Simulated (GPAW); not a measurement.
SiC (Moissanite):

```
Si C
1.0
     3.07600    0.00000    0.00000
    -1.53800    2.66389    0.00000
     0.00000    0.00000    5.04800
Si C
2 2
Direct
  0.66667 0.33333 0.50000
  0.33333 0.66667 0.00000
  0.66667 0.33333 0.88500
  0.33333 0.66667 0.38500
```

```yaml
Program: GPAW 26.7.0
Task: relaxation of cell and atoms
Functional: MS2
Potentials_or_basis: GPAW PAW data sets (gpaw-data 1.2.1)
Cutoff: 800 eV
Basis: pw
k_mesh: 7 × 7 × 4
Occupations: fermi-dirac, width 0.05 eV
Spin: no spin polarisation
```

At the start: pressure 1.4 GPa; volume 10.34 Å³/atom.

**Question.** Where does the relaxation end?

**Answer.** Over 6 steps the energy falls by 10.1 meV/atom and the volume is 10.39 Å³/atom (+0.4 %); space group P6_3mc (No. 186, to 0.05 Å).

Step by step:
| step | energy change (eV) | largest force (eV/Å) | pressure (GPa) | volume (Å³) |
| --- | --- | --- | --- | --- |
| 1 | 0.0000 | 0.8171 | 1.36 | 41.36 |
| 2 | -0.0299 | 0.4179 | 0.93 | 41.40 |
| 3 | -0.0396 | 0.0438 | 0.54 | 41.46 |
| 4 | -0.0398 | 0.0020 | 0.48 | 41.47 |
| 5 | -0.0400 | 0.0161 | 0.34 | 41.49 |
| 6 | -0.0402 | 0.0190 | 0.03 | 41.55 |

Final structure:
```
Si C
1.0
     3.08060    0.00000    0.00000
    -1.54030    2.66787    0.00000
     0.00000    0.00000    5.05559
Si C
2 2
Direct
  0.66667 0.33333 0.50450
  0.33333 0.66667 0.00450
  0.66667 0.33333 0.88050
  0.33333 0.66667 0.38050
```

Caveat: the real-space grid changes only in steps as the cell moves; the PAW data sets were made with another functional, which shifts forces and pressure a little.

Timing: the MS2 cell relaxation behind this (4 atoms in its input) needed 8.4 min on one thread of Arm Neoverse V2. The host was shared, so the time is rough.
